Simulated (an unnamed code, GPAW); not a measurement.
K₂PtBr₄: GLLB-SC, run from Python

These are simulated results from GPAW 26.7.0, not measurements. The cell began as a database structure and was relaxed with r2SCAN in plane waves (unnamed code). It may be hypothetical. All runs are without spin polarisation.

The symmetry is P4/mmm (No. 123, tetragonal); conventional cell a = 7.404 Å, c = 4.344 Å, 34.02 Å³ an atom. K has 8 Br at 3.41 Å; Pt has 4 Br at 2.45 Å; Br has 1 Pt at 2.45 Å and 4 K at 3.41 Å.

GLLB-SC is a model potential. Its fundamental gap is the Kohn-Sham gap plus a derivative discontinuity, which the script evaluates at the band edges among the listed k points. Its total energy isn't variational and serves nothing here.

run.py reads:

```python
import json
from ase import Atoms
from gpaw import GPAW, PW, FermiDirac

atoms = Atoms(['K', 'K', 'Pt', 'Br', 'Br', 'Br', 'Br'],
              cell=[[7.40394147, 0.0, 0.0], [0.0, 7.40394147, 0.0], [0.0, 0.0, 4.34373336]],
              scaled_positions=[[0.0, 0.5, 0.5], [0.5, 0.0, 0.5], [0.0, 0.0, 0.0], [0.765707241, 0.765707241, 0.0], [0.234292759, 0.234292759, 0.0], [0.765707241, 0.234292759, 0.0], [0.234292759, 0.765707241, 0.0]],
              pbc=True)
calc = GPAW(mode=PW(400), xc='GLLBSC', kpts={'size': (2, 2, 4), 'gamma': True},
            occupations=FermiDirac(0.02), maxiter=100, legacy_gpaw=True, txt='gpaw.txt')
atoms.calc = calc
res = {'energy': atoms.get_potential_energy(force_consistent=True)}
res['electrons'] = calc.get_number_of_electrons()
res['k'] = calc.get_ibz_k_points().tolist()
res['levels'] = [calc.get_eigenvalues(kpt=i).tolist() for i in range(len(res['k']))]
points = [[0.0, 0.0, 0.0], [0.0, 0.5, 0.0], [0.5, 0.5, 0.0], [0.0, 0.0, 0.5], [0.0, 0.5, 0.5], [0.5, 0.5, 0.5]]
bands = calc.fixed_density(kpts=points, symmetry='off', nbands=round(res['electrons']) // 2 + 6, convergence={'bands': -2}, txt='bands.txt')
res['points'] = [bands.get_eigenvalues(kpt=i).tolist() for i in range(len(points))]
homo, lumo = bands.get_homo_lumo()
potential = calc.hamiltonian.xc.response.calculate_discontinuity_potential(homo, lumo)
res['discontinuity'] = bands.hamiltonian.xc.response.calculate_discontinuity(potential)
json.dump(res, open('results.json', 'w'))
print('free energy (eV):', round(res['energy'], 5))
```

Command: `python run.py`.

The log gpaw.txt, trimmed of paths, versions and times, then the last line on the terminal. An iter line gives the energy in eV and the logarithms of the changes of orbitals (plane waves alone) and density (c: converged):

```
___ ___ ___ _ _ _
 |   |   |_  | | | |

 | | | | | . | | | |

 |__ |  _|___|_____|  26.7.0
 |___|_|

Input parameters:
  kpts: {gamma: True,
         size: (2, 2, 4)}
  maxiter: 100
  mode: {ecut: 400.0,
         name: pw}
  occupations: {fixmagmom: False,
                name: fermi-dirac,
                width: 0.02}
  xc: GLLBSC

System changes: positions, numbers, cell, pbc, initial_charges, initial_magmoms

Initialize ...

species:
  K:
    name:    Potassium
    Z:       19.0
    valence: 9
    core:    10
    charge:  0.0  # [|e|]
    compensation charges:
      type: gauss
      rc: 0.35  # [Å]
      lmax: 2
    cutoffs:
      filter: 1.91  # [Å]
      core: 1.27  # [Å]
    projectors
    | kind |    occ | energy [eV] | rcut [Å] |

    |------|--------|-------------|----------|

    |   3s |  2.000 |     -35.517 |    1.122 |

    |   4s |  1.000 |      -3.176 |    1.122 |

    |   3p |  6.000 |     -18.819 |    1.106 |

    |    p |        |       8.392 |    1.106 |

    |    d |        |       0.000 |    0.937 |

    Using partial waves for K as LCAO basis

  Pt:
    name:    Platinum
    Z:       78.0
    valence: 16
    core:    62
    charge:  0.0  # [|e|]
    compensation charges:
      type: gauss
      rc: 0.41  # [Å]
      lmax: 2
    cutoffs:
      filter: 2.26  # [Å]
      core: 2.26  # [Å]
    projectors
    | kind |    occ | energy [eV] | rcut [Å] |

    |------|--------|-------------|----------|

    |   6s |  1.000 |      -8.677 |    1.307 |

    |   5p |  6.000 |     -58.996 |    1.371 |

    |   6p |  0.000 |      -2.754 |    1.371 |

    |   5d |  9.000 |      -9.406 |    1.307 |

    |    s |        |      18.535 |    1.307 |

    |    d |        |      17.806 |    1.307 |

    Using partial waves for Pt as LCAO basis

  Br:
    name:    Bromine
    Z:       35.0
    valence: 7
    core:    28
    charge:  0.0  # [|e|]
    compensation charges:
      type: gauss
      rc: 0.35  # [Å]
      lmax: 2
    cutoffs:
      filter: 1.98  # [Å]
      core: 2.38  # [Å]
    projectors
    | kind |    occ | energy [eV] | rcut [Å] |

    |------|--------|-------------|----------|

    |   4s |  2.000 |     -23.401 |    1.111 |

    |   4p |  5.000 |     -11.410 |    1.111 |

    |    s |        |       3.810 |    1.111 |

    |    p |        |      15.801 |    1.111 |

    |    d |        |       0.000 |    1.111 |

    Using partial waves for Br as LCAO basis

Reference energy: -816377.313948  # eV

Spin-paired calculation

Convergence criteria:
 Maximum [total energy] change in last 3 cyles: 0.0005 eV / valence electron
 Maximum integral of absolute [dens]ity change: 0.0001 electrons / valence electron
 Maximum integral of absolute [eigenst]ate change: 4e-08 eV^2 / valence electron
 Maximum number of scf [iter]ations: 100
 (Square brackets indicate name in SCF output, whereas a 'c' in
 the SCF output indicates the quantity has converged.)

Symmetries present (total): 16

  ( 1  0  0)  ( 1  0  0)  ( 1  0  0)  ( 1  0  0)  ( 0  1  0)  ( 0  1  0)
  ( 0  1  0)  ( 0  1  0)  ( 0 -1  0)  ( 0 -1  0)  ( 1  0  0)  ( 1  0  0)
  ( 0  0  1)  ( 0  0 -1)  ( 0  0  1)  ( 0  0 -1)  ( 0  0  1)  ( 0  0 -1)

  ( 0  1  0)  ( 0  1  0)  ( 0 -1  0)  ( 0 -1  0)  ( 0 -1  0)  ( 0 -1  0)
[... 11 lines left out ...]
   1:     0.00000000    0.00000000    0.25000000          2/16
   2:     0.00000000    0.00000000    0.50000000          1/16
   3:     0.50000000    0.00000000    0.00000000          2/16
   4:     0.50000000    0.00000000    0.25000000          4/16
   5:     0.50000000    0.00000000    0.50000000          2/16
   6:     0.50000000    0.50000000    0.00000000          1/16
   7:     0.50000000    0.50000000    0.25000000          2/16
   8:     0.50000000    0.50000000    0.50000000          1/16

Wave functions: Plane wave expansion
  Cutoff energy: 400.000 eV
  Number of coefficients (min, max): 4287, 4348
  Pulay-stress correction: 0.000000 eV/Ang^3 (de/decut=0.000000)
  Using FFTW library
  ScaLapack parameters: grid=1x1, blocksize=None
  Wavefunction extrapolation:
    Improved wavefunction reuse through dual PAW basis

Occupation numbers: Fermi-Dirac:
  width: 0.0200  # eV

Eigensolver
   Davidson(niter=2)

Densities:
  Coarse grid: 35*35*21 grid
  Fine grid: 70*70*42 grid
  Total Charge: 0.000000

Density mixing:
  Method: separate
  Backend: msr1
  Linear mixing parameter: 0.05
  old densities: 10
  Width of damping distribution: 1.1
  Damping of long wavelength oscillations: 20

Hamiltonian:
  XC and Coulomb potentials evaluated on a 70*70*42 grid
  Using the GLLBSC Exchange-Correlation functional
  External potential:
    NoExternalPotential

XC parameters: GLLBSC functional being used consists of
  -----------------------------------------------------------------------
  | Weight | Module     | Description                                   |

  -----------------------------------------------------------------------
  |  1.000 | SCREENING  | GGA_X_PBE_SOL with 2 nearest neighbor stencil |

  |  1.000 | RESPONSE   | eps=0.0500 eV                                 |

  |  1.000 | XC         | GGA_C_PBE_SOL with 2 nearest neighbor stencil |

  -----------------------------------------------------------------------

Total number of cores used: 1

Number of atoms: 7
Number of atomic orbitals: 38
Number of bands in calculation: 38
Number of valence electrons: 62
Bands to converge: occupied

... initialized

Initializing position-dependent things.

Density initialized from atomic densities
Creating initial wave functions:
  38 bands from LCAO basis set

      .-----------------.
     /|                 |

    / |                 |

   /  |                 |

  /   |                 |

 * K  .-----------------.
 |   /   Br        Br  /
 |  /                 /
 | /      K          /
 |/   Br        Br  /
 Pt----------------*
Positions:
   0 K      0.000000    3.701971    2.171867    ( 0.0000,  0.0000,  0.0000)
   1 K      3.701971    0.000000    2.171867    ( 0.0000,  0.0000,  0.0000)
   2 Pt     0.000000    0.000000    0.000000    ( 0.0000,  0.0000,  0.0000)
   3 Br     5.669252    5.669252    0.000000    ( 0.0000,  0.0000,  0.0000)
   4 Br     1.734690    1.734690    0.000000    ( 0.0000,  0.0000,  0.0000)
   5 Br     5.669252    1.734690    0.000000    ( 0.0000,  0.0000,  0.0000)
   6 Br     1.734690    5.669252    0.000000    ( 0.0000,  0.0000,  0.0000)

Unit cell:
           periodic     x           y           z      points  spacing
  1. axis:    yes    7.403941    0.000000    0.000000    35     0.2115
  2. axis:    yes    0.000000    7.403941    0.000000    35     0.2115
  3. axis:    yes    0.000000    0.000000    4.343733    21     0.2068

  Lengths:   7.403941   7.403941   4.343733
  Angles:   90.000000  90.000000  90.000000

Effective grid spacing dv^(1/3) = 0.2100

iter:   1   -28.351937
iter:   2   -27.733266   -0.73  -1.38
iter:   3   -27.277908   -0.81  -1.35
iter:   4   -24.380157   -1.27  -1.43
iter:   5   -25.141676   -2.31  -1.26
iter:   6   -24.765812   -2.32  -1.31
iter:   7   -24.791306   -2.08  -1.38
iter:   8   -24.711776   -3.14  -1.69
iter:   9   -24.734615   -3.23  -1.59
iter:  10   -24.769451   -2.52  -1.71
iter:  11   -24.850211   -3.08  -1.95
iter:  12   -24.963794   -2.76  -2.12
iter:  13   -24.963774   -3.93  -3.33
iter:  14   -24.961991c  -4.64  -3.25
iter:  15   -24.956101c  -4.38  -3.48
iter:  16   -24.952735c  -5.15  -3.40
iter:  17   -24.957799c  -5.44  -3.60
iter:  18   -24.958066c  -6.39  -3.67
iter:  19   -24.959508c  -6.10  -3.83
iter:  20   -24.960322c  -6.63  -4.28c
iter:  21   -24.960450c  -7.25  -4.75c
iter:  22   -24.960409c  -8.28c -5.38c

Converged after 22 iterations.

Energy contributions relative to reference atoms: (reference = -816377.313948)

Kinetic:        +98.357381
Potential:      -91.597533
External:        +0.000000
XC:             -30.052343
Entropy (-ST):   -0.000000
Local:           -1.667915
SIC:             +0.000000
--------------------------
Free energy:    -24.960409
Extrapolated:   -24.960409

GLLBSC response reference energy: -0.72942 eV (from HOMO)

Showing only first 2 kpts
 Kpt  Band  Eigenvalues  Occupancy
  0    29     -0.80268    2.00000
  0    30     -0.80268    2.00000
  0    31      2.18545    0.00000
  0    32      3.49748    0.00000

  1    29     -0.94879    2.00000
  1    30     -0.94879    2.00000
  1    31      2.20664    0.00000
  1    32      3.87573    0.00000

Fermi level: 0.86430

Gap: 2.023 eV
Transition (v -> c):
  (s=0, k=3, n=30, [0.50, 0.00, 0.00]) -> (s=0, k=6, n=31, [0.50, 0.50, 0.00])
Direct/indirect transitions are different
Direct gap: 2.057 eV
Transition at: (s=0, k=6, n=30, [0.50, 0.50, 0.00])

free energy (eV): -24.96041
```

The gap in the log is over the mesh alone; results.json adds the listed points. GLLB-SC gives a gap of 2.88 eV (2.023 eV Kohn-Sham over the listed points plus 0.855 eV discontinuity). On the same cell, plane-wave PBE (unnamed code, 4×4×6 k points and the special points) gives a gap of 1.43 eV and r2SCAN a gap of 1.75 eV; on shared hosts these took about 13 and 29 core-seconds on the 7-atom cell. Spin-orbit coupling, left out in all these runs, can cut or reorder the gap by tenths of an eV, up to about 1 eV with Pb or Bi.

No spin-orbit coupling is included; it can move band edges with weight on the heavy atoms by tenths of an eV.
